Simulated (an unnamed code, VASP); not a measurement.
## One calculation of Mg3ZnO4, two programs

```
Mg Zn O
1.0
     3.02300   -4.27671    0.00000
     3.02300    4.27671    0.00000
     0.00000    0.00000    3.02808
Mg Zn O
3 1 4
Direct
  0.50000 0.50000 0.00000
  0.00000 0.50000 0.50000
  0.50000 0.00000 0.50000
  0.00000 0.00000 0.00000
  0.25318 0.74682 0.00000
  0.74407 0.74407 0.50000
  0.25593 0.25593 0.50000
  0.74682 0.25318 0.00000
```

The cell comes from a database or a generator and needn't be the stable form of this composition.

Alike in both runs: task single point; functional PBEsol; k mesh 4 × 4 × 6; occupations gaussian, width 0.1 eV; no spin polarisation.

|  | VASP | unnamed code |
| --- | --- | --- |
| version | VASP 6.6.1 | unnamed code |
| potentials or method | VASP PAW PBE potentials, release 64 (Mg, Zn, O) | scalar-relativistic, plane waves, PAW |
| plane-wave cutoff (eV) | 520 | 420 |
| valence electrons in the cell | 42 | 66 |

```tsv
	VASP	unnamed code	unnamed code less VASP
gap on the k mesh at the Fermi level (eV)	3.05	3.06	+0.015
least direct gap on the mesh (eV)	3.08	3.10	+0.016
pressure (GPa)	-5.7	-5.5	+0.18
largest component of the traceless stress (GPa)	0.06	0.06	+0.003
rms of the force components (eV/Å)	0.039	0.058	+0.0191
```

Atom by atom the forces differ by 0.019 eV/Å (rms over components). With one functional, cell and mesh, what is left measures potentials, basis and numerics. The two sets of potentials don't hold the same shells in valence.

Caveats: the PAW data sets were made with another functional, which shifts forces and pressure a little (VASP). Expect the measured gap to be larger: semilocal functionals such as PBEsol lack the derivative discontinuity. A k mesh can miss the band edges.

Cost of the runs:

|  | VASP | unnamed code |
| --- | --- | --- |
| wall time | not given | 2.9 s |
| run on | 1 core | 4 threads |
| processor | Intel Xeon 6975P-C (Granite Rapids) | Arm Neoverse N1 |
| launch command | `mpirun -np 1 vasp_std > vasp.out` | `dft run input.yaml --threads 4 --pin off --max-ram 5120MiB --backend cpu --events-out ev --progress --plain --runs-dir out` |

Each time is that of a single run on a shared host, so it is rough. A time includes anything else that the run computed. The unnamed code was a development build. These times show the scale of the cost.
